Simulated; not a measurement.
Input and command of a calculation (plane waves; scalar-relativistic PAW potentials unless the input names others):

```yaml
crystal:
  lattice:
    - [3.9621886247, -3.923e-07, 0.0019836849]
    - [-5.548e-07, 5.6033811537, 0.0022162483]
    - [-1.9804194873, 1.4013787104, 1.3519185458]
  atoms:
    - { symbol: Pt, position: [0.0, 0.5, 0.0] }
    - { symbol: Pt, position: [0.0, 0.0, 0.0] }
basis:
  ecutwfc: 420
kpoints:
  mp_grid: { grid: [9, 6, 25] }
hamiltonian:
  xc: lda
  hubbard: { sites: [{ species: Pt, l: f, u_eff: 4.0 }] }
scf:
  occupations: { method: gaussian, width: 0.1 }
  max_iter: 60
output:
  forces: true
  eigenvalues: true
  stress: true
```

```bash
dft run input.yaml --threads 4 --pin off --max-ram 8192MiB --backend cpu --events-out ev --progress --plain --runs-dir out
```

Task: What will the program do with this input?

Result: The program refuses it, because of a U on a shell that isn't there (hamiltonian.hubbard: not typed → {"sites": [{"species": "Pt", "l": "f", "u_eff": 4.0}]}). Without that key it is accepted.

Abridged log:
```
Error: inconsistent input (hamiltonian.hubbard.sites[].l, hamiltonian.hubbard.sites[].shell): hamiltonian.hubbard: the Pt pseudopotential carries no l=3 pseudo-atomic shell — pick an l its table provides
```